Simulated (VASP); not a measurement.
# Spin-polarised run without U for 6 compounds in the rock-salt structure

PBE, VASP 6.6.1. Form of DFT+U: none; Moments started: antiparallel; ENCUT (eV): 520. Cutoff, mesh and other numerical settings are chosen for each system.

| System | Gap (eV) | Largest site moment (muB) |
|---|---|---|
| MnO | 0.89 | 4.33 |
| FeO | 0.00 | 3.43 |
| NiO | 0.94 | 1.34 |
| EuO | 0.00 | 6.50 |
| MnS | 0.93 | 4.20 |
| EuS | 0.00 | 6.56 |

Limits: The cell is the same for all forms and was relaxed for none; one set of starting moments was run for each, so another magnetic state may lie lower; functionals without U often close or narrow the gaps of magnetic transition-metal compounds.

## Input for MnS

INCAR:
```
SYSTEM = MnS
ALGO = Normal
AMIX = 0.2
AMIX_MAG = 0.8
BMIX = 1E-4
BMIX_MAG = 1E-4
EDIFF = 1E-6
ENCUT = 520
GGA = PE
ISIF = 2
ISMEAR = 0
ISPIN = 2
LASPH = .True.
LCHARG = .False.
LMAXMIX = 4
LORBIT = 11
LREAL = .False.
LWAVE = .False.
MAGMOM = 5 -5 0 0
NELM = 200
PREC = Accurate
SIGMA = 0.05
```

KPOINTS:
```
k-points
0
Gamma
  7 7 7
```

POSCAR:
```
MnS
1.0
    0.0000000000      2.6045000000      2.6045000000
    2.6045000000      0.0000000000      2.6045000000
    2.6045000000      5.2090000000     -2.6045000000
Mn S
2 2
Direct
    0.0000000000      0.0000000000      0.0000000000
    0.0000000000      0.5000000000      0.5000000000
    0.5000000000      0.7500000000      0.2500000000
    0.5000000000      0.2500000000      0.7500000000
```

Commands:
```
cat potpaw_PBE.64/Mn_pv/POTCAR potpaw_PBE.64/S/POTCAR > POTCAR
mpirun -np 4 vasp_std > vasp.out
```

Time and hardware: 6 timed runs behind this (inputs of 4 atoms) needed 25 to 83 s of wall time each (median 63 s), on 4 MPI ranks of various AMD EPYC and Intel Xeon processors. The hosts were shared, so the times are rough.
